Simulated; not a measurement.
# LaCoC2 (Cc): tuning --slots

Aim: find the choice of --slots that runs LaCoC2 fastest, at PBE+U. This setting moves, with any that are tied to it; all else stays.

Everything below comes from runs of the program. Logs are shortened: lines on timing, memory, paths and dates and some standing lists are left out, and cuts for length are marked.

**1. The structure**

Symmetry: Cc, No. 9, monoclinic system. The conventional cell has a = 5.458 Å, b = 5.461 Å, c = 7.408 Å, α = 90.00°, β = 102.40°, γ = 90.00°. La (site symmetry 1) is surrounded by 8 C at 2.74 to 2.81 Å and 6 Co at 3.05 to 3.08 Å. Around Co (site symmetry 1) lie 4 C at 1.95 to 2.01 Å. Around C (site symmetry 1) lie 1 C at 1.36 Å. C (site symmetry 1) has 1 C at 1.36 Å as nearest neighbours.

The cell comes from a database or a generator and needn't be the stable form of this composition.

**2. With --slots 16**

input.yaml

```yaml
crystal:
  lattice:
    - [2.7288346364, -2.73066533, 0.0]
    - [2.7288346364, 2.73066533, 0.0]
    - [-1.5905439223, 0.0, 7.2354133343]
  atoms:
    - { symbol: La, position: [0.9238038, 0.0736103, 0.00229348] }
    - { symbol: La, position: [0.0736103, 0.9238038, 0.50229348] }
    - { symbol: Co, position: [0.48468441, 0.6290031, 0.19523063], spin: 2.0 }
    - { symbol: Co, position: [0.6290031, 0.48468441, 0.69523063], spin: 2.0 }
    - { symbol: C, position: [0.55796198, 0.40507093, 0.42575803] }
    - { symbol: C, position: [0.40507093, 0.55796198, 0.92575803] }
    - { symbol: C, position: [0.50834377, 0.15152072, 0.27371886] }
    - { symbol: C, position: [0.15152072, 0.50834377, 0.77371886] }
hamiltonian:
  xc: pbe
  pseudopotentials: { kind: paw }
  hubbard:
    sites:
      - { species: Co, l: d, u_eff: 3.0 }
      - { species: La, l: f, u_eff: 5.0 }
magnetization:
  spin_polarized: true
kpoints:
  mp_grid: { grid: [6, 6, 3] }
scf:
  occupations: { method: fermi_dirac, width: 0.1 }
output:
  forces: true
  stress: true
  eigenvalues: true
```

Potentials or basis: built-in PAW.

Started as:

```sh
> dft run input.yaml --threads 16 --pin off --max-ram 65536MiB --backend cpu --events-out ev --progress --plain --runs-dir out --slots 16
```

Output:

```text
Warning: RAYON_NUM_THREADS=56 ignored (pool sized by the plan → 16); use --threads N
La: projections on atomic orbitals take those of the free atom [Kr 4d10] 4f0 5s2 5p6 5d1 6s2, of charge +0.00 (hamiltonian.pseudopotentials.projection_atoms); the dataset's partial waves leave at most 1.9e-5 of an orbital's norm unspanned inside its sphere
Co: projections on atomic orbitals take those of the free atom [Ne] 3s2 3p6 3d7 4s2, of charge +0.00 (hamiltonian.pseudopotentials.projection_atoms); the dataset's partial waves leave at most 1.4e-6 of an orbital's norm unspanned inside its sphere
C: projections on atomic orbitals take those of the free atom [He] 2s2 2p2, of charge +0.00 (hamiltonian.pseudopotentials.projection_atoms); the dataset's partial waves leave at most 3.7e-9 of an orbital's norm unspanned inside its sphere
Engine: dft, aarch64-unknown-linux-gnu
Pseudopotentials: kind: paw
Pseudopotential: La, paw, valence charge 11, recommended cutoff 420 eV (normal), La.paw
Pseudopotential: Co, paw, valence charge 17, recommended cutoff 420 eV (normal), Co.paw
Pseudopotential: C, paw, valence charge 4, recommended cutoff 420 eV (normal), C.paw
Functional definition: PBE
  parameter kappa = 0.804
  parameter beta = 0.06672455060314922
  exchange = pbe_x(kappa = kappa, mu = beta*pi^2/3)
  correlation = pbe_c(beta = beta)
Crystal: 8 atoms, lattice volume = 107.830 Å³
Basis set: ecut = 420 eV, 2125 PW (Γ), exchange–correlation on 54×54×100 points (8 copies of the dense FFT grid, shifted against one another)
Bands: 46, of which v1, the nominal top of the filled ones, is band 36 counted from 1 (35 counted from 0)
Symmetry: 2 space group operations
Space group: Cc (ITA 9), of the structure as read, at distance tolerance 4.8e-5 Å
Magnetic group: BNS 9.37 (UNI 44), of the structure as read, at distance tolerance 4.8e-5 Å
k-points: 34 of 108 (time reversal used)
Non-local potential: La, projectors of the file, l = 0: 3, l = 1: 2, l = 2: 2, l = 3: 3
Non-local potential: Co, projectors of the file, l = 0: 3, l = 1: 2, l = 2: 3, l = 3: 1
Non-local potential: C, projectors of the file, l = 0: 2, l = 1: 2, l = 2: 1
PAW form: soft (Blöchl's): semilocal exchange-correlation on the pseudo side does not see the compensation charge
PAW one-centre angular grid: La, 590 points (default); XC on 64 Gauss nodes
[... 63 lines left out ...]
SCF converged after 27 iterations
Magnetization: -0.0000 μB (36.0000 up, 36.0000 down)
Absolute magnetization: 0.0000 μB (∫|ρ↑−ρ↓|, with the PAW one-centre terms)
Spin contamination: 0.0000 ħ² per cell (⟨S²⟩ above its minimum at these occupations)
Per-site moments (μB) at R_I (Å): [(-4.520280845372656e-7, 1.1298271609365111), (-4.5202808447532846e-7, 1.1298271609365114), (4.883064275281119e-7, 0.804360419314229), (4.88306427222627e-7, 0.804360419314229), (3.165484219400581e-7, 0.5630325601027033), (3.1654842202663183e-7, 0.5630325601027033), (-2.3423293588594946e-7, 0.5630325601027033), (-2.3423293589362678e-7, 0.5630325601027033)]
Free energy (F): -23752.868701 eV
Harris-Foulkes:  -23752.868701 eV  (|F-HF|=2.55e-11)
Internal energy: -23752.812492 eV  (E = F + TS)
E sigma→0 (E₀):  -23752.840596 eV
Entropy (-TS):   -0.056209 eV (-7.026 meV/atom)
Fermi energy:    13.990070 eV
--- Per-component energies (eV) ---
  E_band       = -555.698098
  E_kinetic    = 1658.423394
  E_local      = -8834.142605  (includes V_loc(G=0)·N_el)
  E_nonlocal   = 1211.480133
  E_hartree    = 3755.235098
  E_xc         = -793.211870
  E_vxc        = -949.405018  (∫ρ·V_xc dr)
  E_hubbard    = 5.250238  (on-site DFT+U / exact-exchange correction)
  E_vhub       = -13.950724  (the Hubbard potential's part of the band-sum identity)
  E_paw        = -14262.697154  (= ΣΔE_a)
  E_vpaw       = -1138.573832  (= ΣTr[D̂ρ^β])
  E_aug_tail   = 0.000138  (compensation charges beyond the density's cutoff)
  E_ewald      = -6493.149864
  E_smearing   = -0.056209  (= −TS)
  E_closure    = -0.000000  (closes the sum)
  Σ components = -23752.868701   (vs F -23752.868701, Δ=0.00e0)
--- Forces (eV/Å), atoms counted from 1 ---
  atom   1  La     0.00195059     0.05919669    -0.00065570
  atom   2  La     0.00195059    -0.05919669    -0.00065570
  atom   3  Co    -0.04182878     0.03015900    -0.04842026
  atom   4  Co    -0.04182878    -0.03015900    -0.04842026
  atom   5  C      0.03625337     0.00508939     0.07208000
  atom   6  C      0.03625337    -0.00508939     0.07208000
  atom   7  C      0.00362618     0.04216868    -0.02300498
  atom   8  C      0.00362618    -0.04216868    -0.02300498
  max |Σ_I F_I| component: 2.73e-6 eV/Å
--- Stress (GPa, compression-positive) ---
        3.322380       0.000000      -0.298061
        0.000000       3.438625       0.000000
       -0.298061       0.000000       4.035014
  P = ⅓ Tr σ = 3.5987 GPa (35.987 kbar)
--- Band table (eV; the first three rows and the last of 68) ---
  k-point 0 ↑: bands = ["-79.7864", "-79.7862", "-43.4016", "-43.4014", "-43.2920", "-43.2909", "-42.6622", "-42.6622", "-18.5261", "-18.4503", "-3.2965", "-2.1404", "-2.0805", "-2.0749", "-2.0123", "-1.9778", "-0.9330", "-0.0132", "5.7501", "6.5262", "8.3511", "8.7835", "9.4941", "9.8689", "9.9406", "10.3279", "11.4525", "11.5264", "12.1818", "12.2557", "12.2766", "12.3995", "12.7403", "13.0619", "13.2326", "13.2810", "14.7028", "15.2175", "15.7260", "15.9066", "16.5054", "16.6489", "16.8671", "17.7463", "17.7732", "18.1214"]
  k-point 1 ↑: bands = ["-79.7864", "-79.7862", "-43.4015", "-43.4015", "-43.2917", "-43.2912", "-42.6622", "-42.6622", "-18.5072", "-18.4693", "-3.0702", "-2.5177", "-2.0831", "-2.0761", "-2.0139", "-1.9989", "-0.6045", "-0.1823", "5.9208", "6.2935", "8.5680", "8.7118", "9.4392", "9.7805", "10.1523", "10.2171", "11.5670", "11.6047", "12.1493", "12.2078", "12.2171", "12.3239", "12.8094", "12.9949", "13.1772", "13.2093", "14.8035", "15.0248", "16.0513", "16.0554", "16.7159", "16.7648", "17.0904", "17.6381", "17.7155", "17.9982"]
  k-point 2 ↑: bands = ["-79.7864", "-79.7863", "-43.4017", "-43.4015", "-43.2919", "-43.2909", "-42.6624", "-42.6621", "-18.5100", "-18.4377", "-3.2293", "-2.6041", "-2.3013", "-2.0551", "-2.0133", "-1.9622", "-0.5353", "0.0501", "5.9643", "6.4897", "8.1235", "8.9139", "9.3626", "9.6170", "9.8915", "10.2680", "11.4291", "11.6230", "12.0470", "12.2110", "12.3733", "12.4670", "12.7046", "12.8513", "13.2306", "13.4043", "14.8013", "15.2525", "15.6232", "15.7606", "16.1661", "16.9964", "17.1483", "17.5204", "17.8813", "18.2732"]
  k-point 33 ↓: bands = ["-79.7860", "-79.7855", "-43.4022", "-43.4022", "-43.2917", "-43.2912", "-42.6630", "-42.6630", "-18.3934", "-18.3652", "-2.8928", "-2.8578", "-2.6744", "-2.6627", "-2.3419", "-2.0484", "-0.5593", "-0.4547", "6.0647", "6.3851", "8.1068", "8.6963", "9.1036", "9.2779", "10.0244", "10.2138", "11.5355", "11.5620", "12.2221", "12.3374", "12.5761", "12.7492", "13.0286", "13.0382", "13.2195", "13.3293", "14.1232", "14.5559", "16.5061", "16.5354", "17.5558", "17.9839", "18.3250", "18.3902", "18.4976", "18.5295"]
Occupation matrices written to <dir>
```

Run time: 26 s. Hardware: 16 threads of Arm Neoverse N1, host not shared; peak memory 1.2 GiB.

What came out:

| Item | Value |
| --- | --- |
| Free energy | -23752.8687 eV |
| Pressure | 3.6 GPa |
| Largest force | 0.081 eV/Å |
| Band gap on the k mesh | none (metal or under the smearing width) |
| Net moment | 0.00 μB per cell |
| Absolute moment | 0.00 μB per cell |

**3. With --slots 8**

input.yaml is that of step 2.

Potentials or basis: built-in PAW.

Started as:

```sh
> dft run input.yaml --threads 16 --pin off --max-ram 65536MiB --backend cpu --events-out ev --progress --plain --runs-dir out --slots 8
```

Wall time 28 s (16 threads of Arm Neoverse N1, host not shared); peak memory 1 GiB.

The run converged. Its results:

```
Free energy            : -23752.8687 eV
Pressure               : 3.6 GPa
Largest force          : 0.081 eV/Å
Band gap on the k mesh : none (metal or under the smearing width)
Net moment             : 0.00 μB per cell
Absolute moment        : 0.00 μB per cell
```

**4. With --slots 4**

input.yaml is that of step 3.

Started as:

```sh
> dft run input.yaml --threads 16 --pin off --max-ram 65536MiB --backend cpu --events-out ev --progress --plain --runs-dir out --slots 4
```

Wall time 34 s (16 threads of Arm Neoverse N1, host not shared); peak memory 0.98 GiB.

Results (log left out):

```yaml
Free_energy: -23752.8687 eV
Pressure: 3.6 GPa
Largest_force: 0.081 eV/Å
Band_gap_on_the_k_mesh: none (metal or under the smearing width)
Net_moment: 0.00 μB per cell
Absolute_moment: 0.00 μB per cell
```

**5. With --slots 2**

input.yaml is that of step 4.

Started as:

```sh
> dft run input.yaml --threads 16 --pin off --max-ram 65536MiB --backend cpu --events-out ev --progress --plain --runs-dir out --slots 2
```

Run time: 50 s. Hardware: 16 threads of Arm Neoverse N1, host not shared; peak memory 0.88 GiB.

Results (log left out):

* Free energy: -23752.8687 eV
* Pressure: 3.6 GPa
* Largest force: 0.081 eV/Å
* Band gap on the k mesh: none (metal or under the smearing width)
* Net moment: 0.00 μB per cell
* Absolute moment: 0.00 μB per cell

**6. With --slots 1**

input.yaml is that of step 5.

Potentials or basis: built-in PAW.

Started as:

```sh
> dft run input.yaml --threads 16 --pin off --max-ram 65536MiB --backend cpu --events-out ev --progress --plain --runs-dir out --slots 1
```

Run time: 86 s. Hardware: 16 threads of Arm Neoverse N1, host not shared; peak memory 0.84 GiB.

It converged, with:

| Property | Result |
| --- | --- |
| Free energy | -23752.8687 eV |
| Pressure | 3.6 GPa |
| Largest force | 0.081 eV/Å |
| Band gap on the k mesh | none (metal or under the smearing width) |
| Net moment | 0.00 μB per cell |
| Absolute moment | 0.00 μB per cell |

**7. Summary**

| --slots | energy less the last converged row (meV/atom) | SCF cycles | wall time (s) | peak memory (GiB) |
| --- | --- | --- | --- | --- |
| 16 | 0.00 | 40 | 26 | 1.2 |
| 8 | 0.00 | 40 | 28 | 1 |
| 4 | 0.00 | 40 | 34 | 0.98 |
| 2 | 0.00 | 40 | 50 | 0.88 |
| 1 | 0.00 | 40 | 86 | 0.84 |

Fastest here: 16 (26 s), level within noise with 8; slowest of those that converged: 1 (86 s). These are single runs, one after another on one machine, so differences under about a fifth mean little.

Caveats: the magnetic or orbital state may not be the lowest; the starting moments collapsed, and a magnetic state may lie lower; the U is typed as a test and isn't derived for this compound; the starting moments weren't kept.
